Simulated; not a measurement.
The system is NbW.

```
W Nb
1.0
     1.61743   -2.27363    0.00000
     1.61743    2.27363    0.00000
     0.00000    0.00000    4.59849
W Nb
1 1
Cartesian
  1.6174 0.0000 2.2992
  0.0000 0.0000 0.0000
```

The cell comes from a database or a generator and needn't be the stable form of this composition.

Base run:

| Quantity | Value |
| --- | --- |
| Program | unnamed code |
| Functional | PBEsol |
| Potentials or basis | all-electron LAPW, scalar-relativistic |
| Cutoff | 273 eV |
| Density cutoff | 1091 eV |
| Basis error allowed | 0.001 eV/atom |
| k mesh | 10 × 10 × 6 |
| Occupations | fermi-dirac, width 0.05 eV |
| Spin | no spin polarisation |

Its results: pressure -6.7 GPa.

Question: The run is repeated on the same cell with these changes: functional from PBEsol to LDA. What comes out?

Answer: Pressure -11.4 GPa.

LDA binds more tightly than PBEsol, so the same cell stands under less pressure.

Not every run made on this cell is shown here.

Wall times with 2 atoms in the input: PBEsol single point, 62 s on one thread of Arm Neoverse V1; LDA band structure, 2 min on one thread of Intel Xeon at 2.5 GHz (Skylake/Cascade Lake). This isn't a like-for-like benchmark. The hosts were shared with other jobs. The program was a development build.
